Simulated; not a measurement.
**NbIr under changes of volume**

One of the cells (15.684 Å³/atom); the others are scaled copies at fixed shape and fractional positions:

```
Ir Nb
1.0
     2.85035    0.00000    0.00000
     0.00000    2.85035    0.00000
     0.00000    0.00000    3.86100
Ir Nb
1 1
Direct
  0.00000 0.00000 0.00000
  0.50000 0.50000 0.50000
```

| Item | Value |
| --- | --- |
| Program | unnamed code |
| Functional | PBEsol |
| Potentials or basis | built-in PAW |
| Cutoff | 420 eV (not typed: the program's choice for these potentials) |
| k mesh | 9 × 9 × 7 |
| Occupations | fermi-dirac, width 0.05 eV |
| Spin | no spin polarisation |

| volume (Å³/atom) | energy over the lowest point (meV/atom) | pressure (GPa) |
| --- | --- | --- |
| 14.743 | 38.95 | 16.8 |
| 15.057 | 13.26 | 9.7 |
| 15.371 | 0.74 | 3.3 |
| 15.684 | 0.00 | -2.4 |
| 15.998 | ? | ? |
| 16.312 | 29.11 | -12.1 |
| 16.625 | 56.89 | -16.2 |

**Question.** What does the run at 15.998 Å³/atom give?

**Answer.** Energy over the lowest point 9.82 meV/atom; pressure -7.5 GPa.

Worked out: A Birch-Murnaghan fit of order 3 (a polynomial in V^(-2/3)) to the other rows has its minimum at 15.55 Å³/atom with B0 = V·E''(V) = 280 GPa and B' = 4.3 at fixed shape and positions, which overstates the stiffness. It gives 9.80 meV/atom at 15.998 Å³/atom, against the run's 9.82, and -dE/dV = -7.5 GPa, against -7.5.

Energies are extrapolated to zero smearing.

Caveats: the PAW data sets come from PBE, with cores solved anew for the run's functional, which leaves a small shift of forces and pressure.

Time and hardware: 7 timed runs behind this (PBEsol single point; inputs of 2 atoms) took 1 to 1.4 s of wall time each (median 1.1 s), on 2 threads of Arm Neoverse V1. Launch command: `dft run input.yaml --threads 2 --pin off --max-ram 5632MiB --backend cpu --events-out ev --progress --plain --runs-dir out`. The hosts were shared, and the program was a development build.
